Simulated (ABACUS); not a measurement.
# As (R-3m) in ABACUS: further runs, part 2 of 2

ABACUS 3.10.1. The steps go on from the part before.

## (3) Relaxation of cell and atoms, PBE

File INPUT:

```
INPUT_PARAMETERS
suffix              As
calculation         cell-relax
basis_type          lcao
pseudo_dir          ./
orbital_dir         ./
symmetry            1
dft_functional      pbe
ecutwfc             100
pseudo_rcut         10
nspin               1
nbands              18
ks_solver           genelpa
smearing_method     fd
smearing_sigma      0.00367493
scf_thr             1e-07
scf_nmax            100
mixing_type         broyden
mixing_beta         0.7
cal_force           1
cal_stress          1
out_mul             1
relax_nmax          60
force_thr_ev        0.005
relax_method        cg
out_stru            1
stress_thr          0.2
```

File STRU:

```
ATOMIC_SPECIES
As 74.9216 33_As_15_1.8_2.1_pbe_n_v1.0.upf

NUMERICAL_ORBITAL
As_confined-atom_7au_1s1p1d.orb

LATTICE_CONSTANT
1.8897261246

LATTICE_VECTORS
1.8807968987 1.0858785957 3.5140619945
-1.8807968987 1.0858785957 3.5140619945
0.0000000000 -2.1717571915 3.5140619945

ATOMIC_POSITIONS
Cartesian

As
0.0
2
0.0000000000 0.0000000000 2.3825340323 1 1 1
0.0000000000 -0.0000000001 8.1596519512 1 1 1
```

File KPT:

```
K_POINTS
0
Gamma
8 8 8 0 0 0
```

Potentials or basis: SPMS ONCV 1.0 PBE, SZ LCAO (the cutoffs set its grid).

On the command line:

```bash
OMP_NUM_THREADS=1 mpirun -np 4 abacus > log
```

running log:

```text
ABACUS v3.10.1

               Atomic-orbital Based Ab-initio Computation at UStc

 ------------------------------------------------------------------------------------

 READING GENERAL INFORMATION
                           global_out_dir = OUT.As/
                           global_in_card = INPUT
                               pseudo_dir = ./
                              orbital_dir = ./
                                    DSIZE = 4
                                    GSIZE = 1

 READING UNITCELL INFORMATION
                                    ntype = 1
                  lattice constant (Bohr) = 1.88973
              lattice constant (Angstrom) = 1

 READING ATOM TYPE 1
                               atom label = As
                      L=0, number of zeta = 1
                      L=1, number of zeta = 1
                      L=2, number of zeta = 1
             number of atom for this type = 2

                        TOTAL ATOM NUMBER = 2
CARTESIAN COORDINATES ( UNIT =       1.889726124600 Bohr ).
    atom                   x                   y                   z     mag                  vx                  vy                  vz
tauc_As1            0.0000000000        0.0000000000        2.3825340323  0.0000        0.0000000000        0.0000000000        0.0000000000
tauc_As2            0.0000000000       -0.0000000001        8.1596519512  0.0000        0.0000000000        0.0000000000        0.0000000000

                          Volume (Bohr^3) = 290.59
                             Volume (A^3) = 43.0609

 Lattice vectors: (Cartesian coordinate: in unit of a_0)
              +1.8808            +1.08588            +3.51406
              -1.8808            +1.08588            +3.51406
                   +0            -2.17176            +3.51406
 Reciprocal vectors: (Cartesian coordinate: in unit of 2 pi/a_0)
            +0.265845           +0.153486           +0.094857
            -0.265845           +0.153486           +0.094857
                   +0           -0.306971           +0.094857
 The esolver type has been set to : ksdft_lcao

                PAO radial cut off (Bohr) = 10

 Read in pseudopotential file is 33_As_15_1.8_2.1_pbe_n_v1.0.upf
                     pseudopotential type = NC
          exchange-correlation functional = PBE
                 nonlocal core correction = 1
                        valence electrons = 15
                                     lmax = 2
                           number of zeta = 3
                     number of projectors = 6
                           L of projector = 0
                           L of projector = 0
                           L of projector = 1
                           L of projector = 1
                           L of projector = 2
                           L of projector = 2
     initial pseudo atomic orbital number = 18

 SETUP THE ELECTRONS NUMBER
            electron number of element As = 15
      total electron number of element As = 30
            AUTOSET number of electrons:  = 30
                           occupied bands = 15
                                   NLOCAL = 18
                                   NBANDS = 18
                                   NBANDS = 18
                                   NLOCAL = 18

%%%%%%%%%%%%%%%%%%%%%%%%%%%%%%%%%%%%%%%%%%%%%%%%%%%%%%%%%%%%%%%%%%%%%%%%%%%%%%%%%%%%%%%%%%%%%%%%%%%%%%%%%%
 Warning: the number of valence electrons in pseudopotential > 5 for As: [Ar] 3d10 4s2 4p3
 Pseudopotentials with additional electrons can yield (more) accurate outcomes, but may be less efficient.
 If you're confident that your chosen pseudopotential is appropriate, you can safely ignore this warning.
%%%%%%%%%%%%%%%%%%%%%%%%%%%%%%%%%%%%%%%%%%%%%%%%%%%%%%%%%%%%%%%%%%%%%%%%%%%%%%%%%%%%%%%%%%%%%%%%%%%%%%%%%%

 SETUP THE PLANE WAVE BASIS
 energy cutoff for charge/potential (unit:Ry) = 400
            fft grid for charge/potential = [ 50, 50, 50 ]
                        fft grid division = [ 5, 5, 5 ]
        big fft grid for charge/potential = [ 10, 10, 10 ]
                                     nbxx = 300
                                     nrxx = 37500

 SETUP PLANE WAVES FOR CHARGE/POTENTIAL
[... 41 lines left out ...]
                                    IBRAV = 7
                                  BRAVAIS = TRIGONAL (RHOMBOEDRIC) CELL
                       LATTICE CONSTANT A = 4.131
                               COS(ALPHA) = 0.585425
Original cell was already a primitive cell.
                        ROTATION MATRICES = 12
              PURE POINT GROUP OPERATIONS = 12
                   SPACE GROUP OPERATIONS = 12
                                       C2 = 3
                                       C3 = 2
                                       C4 = 0
                                       C6 = 0
                                       S1 = 3
                                       S3 = 0
                                       S4 = 0
                                       S6 = 2
                              POINT GROUP = D_3d
                                       C2 = 3
                                       C3 = 2
                                       C4 = 0
                                       C6 = 0
                                       S1 = 3
                                       S3 = 0
                                       S4 = 0
                                       S6 = 2
               POINT GROUP IN SPACE GROUP = D_3d

 SETUP K-POINTS
                                    nspin = 1
                   Input type of k points = Monkhorst-Pack(Gamma)
                                   nkstot = 512
                       right hand lattice = 1
(for reciprocal lattice: )
                             BRAVAIS TYPE = 7
                     BRAVAIS LATTICE NAME = 07. Rhombohedral (Trigonal) cell
                                    ibrav = 7
                       right hand lattice = 1
(for k-lattice: )
                             BRAVAIS TYPE = 7
                     BRAVAIS LATTICE NAME = 07. Rhombohedral (Trigonal) cell
                                    ibrav = 7
                       right hand lattice = 1
                        ROTATION MATRICES = 12
                               nkstot_ibz = 65
K-POINTS REDUCTION ACCORDING TO SYMMETRY
     IBZ    DIRECT_X    DIRECT_Y    DIRECT_Z  WEIGHT  ibz2bz
       1  0.00000000  0.00000000  0.00000000  0.0020       0
       2  0.12500000  0.00000000  0.00000000  0.0117       1
       3  0.25000000  0.00000000  0.00000000  0.0117       2
       4  0.37500000  0.00000000  0.00000000  0.0117       3
       5  0.50000000  0.00000000  0.00000000  0.0059       4
       6  0.12500000  0.12500000  0.00000000  0.0117       9
[... 22 lines left out ...]
      29  0.25000000  0.25000000  0.12500000  0.0117      82
      30  0.37500000  0.25000000  0.12500000  0.0234      83
[... 35 further k points ...]

                               nkstot now = 65
[... K-POINTS DIRECT COORDINATES: 65 rows ...]

           k-point number in this process = 65
       minimum distributed K point number = 65
[... stars of the k points ...]

[... K-POINTS CARTESIAN COORDINATES: 65 rows ...]

[... K-POINTS DIRECT COORDINATES: 65 rows ...]

 SETUP PLANE WAVES FOR WAVE FUNCTIONS
     energy cutoff for wavefunc (unit:Ry) = 100
              fft grid for wave functions = [ 50, 50, 50 ]
                    number of plane waves = 6281
                         number of sticks = 465

 PARALLEL PW FOR WAVE FUNCTIONS
     PROC   COLUMNS(POT)             PW
        1            116           1571
        2            116           1570
        3            116           1570
        4            117           1570
 --------------- sum -------------------
        4            465           6281

 SET NONLOCAL PSEUDOPOTENTIAL PROJECTORS
 max number of nonlocal projetors among all species is 6

 -------------------------------------------
 STEP OF RELAXATION : 1
 -------------------------------------------

 SETUP SEARCHING RADIUS FOR PROGRAM TO SEARCH ADJACENT ATOMS
                  longest orb rcut (Bohr) = 7
   longest nonlocal projector rcut (Bohr) = 2.14
                     search radius (Bohr) = 18.3
              searching radius is (Bohr)) = 18.3
         searching radius unit is (Bohr)) = 1.89
                         PeriodicBoundary = 1
                        Radius(unit:lat0) = 9.67
                                   glayer = [ 5, 5, 5 ]
                             glayer_minus = [ 4, 4, 4 ]

Find the coordinate range of the input atom(unit:lat0).
                                  min_tau = [ -15, -17.4, -39.8 ]
                                  max_tau = [ 15, 17.4, 50.3 ]
                                BoxNumber = [ 9, 9, 9 ]

 SETUP EXTENDED REAL SPACE GRID FOR GRID INTEGRATION
                          real space grid = [ 50, 50, 50 ]
                 big cell numbers in grid = [ 10, 10, 10 ]
             meshcell numbers in big cell = [ 5, 5, 5 ]
                        extended fft grid = [ 12, 12, 12 ]
                dimension of extened grid = [ 35, 35, 35 ]
                            UnitCellTotal = 125
              Atom number in sub-FFT-grid = 2
    Local orbitals number in sub-FFT-grid = 18
                                ParaV.nnr = 4255
                                 init_chg = atomic

 LCAO ALGORITHM --------------- ION=   1  ELEC=   1--------------------------------

 Density error is 0.0219126117682
----------------------------------------------------------
     Energy           Rydberg                 eV
----------------------------------------------------------
 E_KohnSham     -395.7166513008      -5384.0012511705
 E_Harris       -395.7022828192      -5383.8057579480
 E_Fermi        0.9064867781         12.3333853438
----------------------------------------------------------
[... 940 lines left out ...]
 Largest gradient in stress is 0.150510 kbar.
 Threshold is 0.200000 kbar.

 Relaxation is converged!

 --------------------------------------------
 !FINAL_ETOT_IS -5384.4235543948589111 eV
 --------------------------------------------
```

The run converged, but some of its settings lie outside the range that counts as converged, so its numbers aren't taken as properties of the crystal.

What came out:

```yaml
Free_energy: -5384.4236 eV
Relaxed_volume: 24.82 Å³/atom
Relaxed_cell: a = 4.304 Å, b = 4.304 Å, c = 4.304 Å, α = 54.86°, β = 54.86°, γ = 54.86°
Space_group_after_relaxing_to_0.05_Å: R-3m (No. 166)
Energy_gained_by_relaxing: 198.2 meV/atom
Ionic_steps: 9
Pressure_after_relaxing: 0.0 GPa
Largest_force_after_relaxing: 0.003 eV/Å
```

Caveat: the atomic orbitals were generated for these runs and aren't a published set; the volume moved by over 15 %; the volume moved by +15 % from the deposited cell, more than functionals usually miss; the basis of atomic orbitals isn't converged, which shifts pressures, moduli and gaps.

## (4) Single point, revTPSS

File INPUT:

```
INPUT_PARAMETERS
suffix              As
calculation         scf
basis_type          pw
pseudo_dir          ./
symmetry            1
dft_functional      MGGA_X_REVTPSS+MGGA_C_REVTPSS
ecutwfc             97
pseudo_rcut         10
nspin               1
nbands              15
ks_solver           dav
smearing_method     fd
smearing_sigma      0.00367493
scf_thr             1e-08
scf_nmax            100
mixing_type         broyden
mixing_beta         0.7
cal_force           1
cal_stress          1
mixing_tau          1
out_chg             1
kpar                4
```

Changes to STRU since step 3:

```diff
@@ -1,6 +1,3 @@
 ATOMIC_SPECIES
-As 74.9216 33_As_15_1.8_2.1_pbe_n_v1.0.upf
-
-NUMERICAL_ORBITAL
-As_confined-atom_7au_1s1p1d.orb
+As 74.9216 As_ONCV_PBE-1.2.upf
```

File KPT:

```
K_POINTS
0
Gamma
6 6 6 0 0 0
```

Potentials or basis: SG15 ONCV 1.2 PBE, plane waves.

On the command line:

```bash
OMP_NUM_THREADS=1 mpirun -np 4 abacus > log
```

Hardware: 4 MPI ranks of Intel Xeon 6975P-C (Granite Rapids), shared host.

It converged, with:

| Property | Result |
| --- | --- |
| Free energy | -344.5175 eV |
| Pressure | 3.6 GPa |
| Largest force | 0.401 eV/Å |
| Band gap on the k mesh | none (metal or under the smearing width) |

Forces on the atoms (eV/Å):
```
As   0.000  0.000  0.401
As   0.000  0.000 -0.401
```

Stress tensor (GPa, compression positive):
```
3.81 0.00 0.00
0.00 3.81 0.00
0.00 0.00 3.11
```

Levels at points of the mesh, in eV from the Fermi level:
```tsv
k point	band 2	band 3	band 4	band 5	band 6	band 7	band 8	band 9
(0.00, 0.00, 0.00)	-5.96	-2.53	-2.04	-2.04	1.62	2.94	2.94	6.96
(0.50, 0.00, 0.00)	-11.31	-2.91	-2.91	-0.50	-0.35	0.37	1.46	8.84
(0.50, 0.50, 0.00)	-9.90	-6.15	-4.30	-4.20	1.30	5.56	6.91	7.39
(0.50, 0.50, 0.50)	-10.23	-1.81	-1.81	-0.63	0.82	0.82	1.73	7.87
```

Caveat: the potentials were made for another functional, which shifts forces and pressure.
